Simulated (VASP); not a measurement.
This VASP 6.6.1 run on Ta3N needs a look.

Contents of INCAR:

```
SYSTEM = Ta3N
AGGAC = 1.0 ; AGGAX = 1.0
ALDAC = 0.0 ; ALDAX = 1.0
ALGO = Fast ; EDIFF = 1E-6
EDIFFG = -0.02 ; ENCUT = 600
GGA = B5 ; IBRION = 1
ISIF = 3 ; ISMEAR = -1
LASPH = .TRUE. ; LCHARG = .FALSE.
LREAL = .FALSE. ; LWAVE = .FALSE.
NELM = 95 ; NSW = 30
POTIM = 2.0 ; PREC = Accurate
SIGMA = 0.05
```

File KPOINTS:

```
k-points
0
G
  7 7 3
  0 0 0
```

Contents of POSCAR:

```
Ta3N
1.0
    3.0322239879      0.0000000000      0.0000000000
   -1.5161119940      2.6259830035      0.0000000000
    0.0000000000      0.0000000000      7.5241370000
Ta N
3 1
Direct
    0.6666666667      0.3333333333      0.8260700000
    0.3333333333      0.6666666667      0.1739300000
    0.0000000000      0.0000000000      0.5000000000
    0.0000000000      0.0000000000      0.0000000000
```

Potentials or basis: VASP PAW PBE potentials, release 64 (Ta_pv, N).

Launch:

```console
$ cat potpaw_PBE.64/Ta_pv/POTCAR potpaw_PBE.64/N/POTCAR > POTCAR
$ mpirun -np 1 vasp_std > vasp.out
```

OUTCAR:

```text
SYSTEM = Ta3N
   EDIFF = 1E-6
   EDIFFG = -0.02
   ENCUT = 600
   GGA = B5
   IBRION = 1
   ISIF = 3
   ISMEAR = -1
   LASPH = .TRUE.
   LREAL = .FALSE.
   NELM = 95
   NSW = 30
   POTIM = 2.0
   PREC = Accurate

 ion  position               nearest neighbor table
   1  0.667  0.333  0.826-   4 2.19   4 2.19   4 2.19   3 3.01   3 3.01   3 3.01   2 3.15   2 3.15
                             2 3.15
   2  0.333  0.667  0.174-   4 2.19   4 2.19   4 2.19   3 3.01   3 3.01   3 3.01   1 3.15   1 3.15
                             1 3.15
   3  0.000  0.000  0.500-   1 3.01   2 3.01   1 3.01   2 3.01   1 3.01   2 3.01
   4  0.000  0.000  0.000-   1 2.19   2 2.19   1 2.19   2 2.19   1 2.19   2 2.19
[... 952 lines left out ...]
      1     -28.1851      2.00000
      2     -27.9799      2.00000
      3     -27.6198      2.00000
      4     -27.6198      2.00000
      5     -27.6022      2.00000
      6     -27.6022      2.00000
[... 546 lines left out ...]
--------------------------------------- Ionic step        8  -------------------------------------------

 number of electron      38.0000005 magnetization

 Free energy of the ion-electron system (eV)
  ---------------------------------------------------
  ext. energy  EPLUGINS =         0.00000000
  ---------------------------------------------------
  free energy    TOTEN  =       -40.58441804 eV

  energy without entropy =      -40.55426540  energy(sigma->0) =      -40.56934172

------------------------ aborting loop because hard stop was set ---------------------------------------

  FORCE on cell =-STRESS in cart. coord.  units (eV):
  Direction    XX          YY          ZZ          XY          YZ          ZX
  --------------------------------------------------------------------------------------
  -------------------------------------------------------------------------------------
  Total        0.1680407      0.1680407      0.5512074     -0.0000000     -0.0000000      0.0000000
  in kB        4.3512063      4.3512063     14.2728373     -0.0000000     -0.0000000      0.0000000
  external PRESSURE =       7.6584166 kB  Pullay stress =       0.0000000 kB
[... 19 lines left out ...]
  FREE ENERGIE OF THE ION-ELECTRON SYSTEM (eV)
  ---------------------------------------------------
  free  energy   TOTEN  =       -40.5844180411 eV

  energy  without entropy=      -40.5542654008  energy(sigma->0) =      -40.56934172
```

On the terminal:

```text
POSCAR found type information on POSCAR TaN
 POSCAR found :  2 types and       4 ions
 scaLAPACK will be used
[... 53 lines left out ...]

 soft stop encountered!  aborting job ...
 deleting file STOPCAR
```

Problem. How did it end, and where is the flaw?

Solution. The run was cut off at its time limit. The input holds a flaw that was put in on purpose: ionic step far too long (POTIM = 2; IBRION = 1).

Cost: of two timed runs behind this (inputs of 4 atoms; 1 unconverged or failed), the shorter lasted 4.9 min of wall time and the longer 5.1 min, on one MPI rank of Intel Xeon Platinum 8488C (Sapphire Rapids). The hosts were shared with other jobs, which can slow a run.
